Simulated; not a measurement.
Relax this structure to zero stress and force, keeping its symmetry:

```
CELL_PARAMETERS angstrom
2.76000 0.00000 0.00000
-1.38000 2.39023 0.00000
0.00000 0.00000 4.22866
ATOMIC_POSITIONS crystal
Li 0.00000 0.00000 0.50000
Pt 0.66667 0.33333 0.00000
```

All numbers below come from DFT PBEsol, scalar-relativistic, plane waves, PAW.

Cutoff 420 eV; k points 18×18×10 on the computed 2-atom cell (Γ-centred); Gaussian smearing, width 0.10 eV; no spin polarisation.

What does it relax to?

The volume falls by 0.48 Å³/atom to 13.47 Å³/atom, and the energy falls by 8.4 meV/atom. Final structure:
```cif
data_structure
_symmetry_space_group_name_H-M 'P-6m2'
_symmetry_Int_Tables_number 187
_cell_length_a 2.7196
_cell_length_b 2.7196
_cell_length_c 4.2059
_cell_angle_alpha 90.000
_cell_angle_beta 90.000
_cell_angle_gamma 120.000
_cell_volume 26.94
loop_
_atom_site_label
_atom_site_type_symbol
_atom_site_symmetry_multiplicity
_atom_site_Wyckoff_symbol
_atom_site_fract_x
_atom_site_fract_y
_atom_site_fract_z
_atom_site_occupancy
Li1 Li 1 b 0.00000 0.00000 0.50000 1
Pt1 Pt 1 e 0.66667 0.33333 0.00000 1
```

Course of the relaxation (steps run on the plane waves of an earlier cell, and the basis is chosen afresh near the end, so energy and pressure can step there; trial steps that raised the energy were taken back; energies are free energies):

| step | E − E_final (meV/atom) | P (GPa) | V (Å³/atom) |
| --- | --- | --- | --- |
| 1 | 8.4 | -4.74 | 13.95 |
| 2 | 11.1 | 6.05 | 13.04 |
| 3 | 0.0 | -0.54 | 13.52 |
| 4 | -0.1 | 0.06 | 13.47 |
| 5 | -0.1 | 0.00 | 13.47 |
| 6 | 0.0 | 0.01 | 13.47 |

Spin–orbit coupling is left out, which can shift energies with elements as heavy as these.

Cost: the PBEsol cell relaxation behind this (2 atoms in its input) took 57 s on one thread (processor not recorded). The command was `dft run input.yaml --threads 1 --pin off --max-ram 2560MiB --backend cpu --events-out ev --progress --plain --runs-dir out`. The program was a development build.
